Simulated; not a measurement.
# TiSi: the effect of functional

Crystal: TiSi.

```
Ti Si
1.0
     3.79895    0.00000    0.00000
     0.00000    1.80670    2.13948
     0.00000   -1.80670    2.13948
Ti Si
1 1
Cartesian
  0.0000 0.0000 0.1919
  1.8995 0.0000 2.3819
```

The cell comes from a database or a generator and needn't be the stable form of this composition.

Alike in all runs:

- Program: an electronic-structure code
- Task: band structure
- Potentials or basis: built-in PAW
- k mesh: 7 × 10 × 10
- Occupations: fermi-dirac, width 0.05 eV
- Spin: no spin polarisation

Question: One run gave: pressure -4.5 GPa. Which functional did it use?
A. BLYP
B. RPBE
C. revPBE
D. PBE
E. PBEsol

Answer: E.

```csv
functional,cutoff,pressure (GPa)
LDA,420 eV (not typed: the program's choice for these potentials),-8.0
PBE,420 eV (not typed: the program's choice for these potentials),-0.1
PBEsol,420 eV (not typed: the program's choice for these potentials),-4.5
RPBE,420 eV (not typed: the program's choice for these potentials),2.7
revPBE,420 eV (not typed: the program's choice for these potentials),2.0
BLYP,420 eV (not typed: the program's choice for these potentials),5.9
r2SCAN,500 eV (not typed: the program's choice for these potentials),-2.0
```

Caveats: the PAW data sets come from PBE, with cores solved anew for the run's functional, which leaves a small shift of forces and pressure (some runs).

Wall-clock times with 2 atoms in the input: PBEsol band structure, 5.4 s; BLYP band structure, 5.4 s; PBE band structure, 5.5 s; RPBE band structure, 5.5 s; revPBE band structure, 6.3 s; LDA band structure, 6.7 s; r2SCAN band structure, 14 s. They ran on 2 threads of Arm Neoverse V1. This isn't a like-for-like benchmark. The hosts were shared, so the times are rough. The program was a development build.
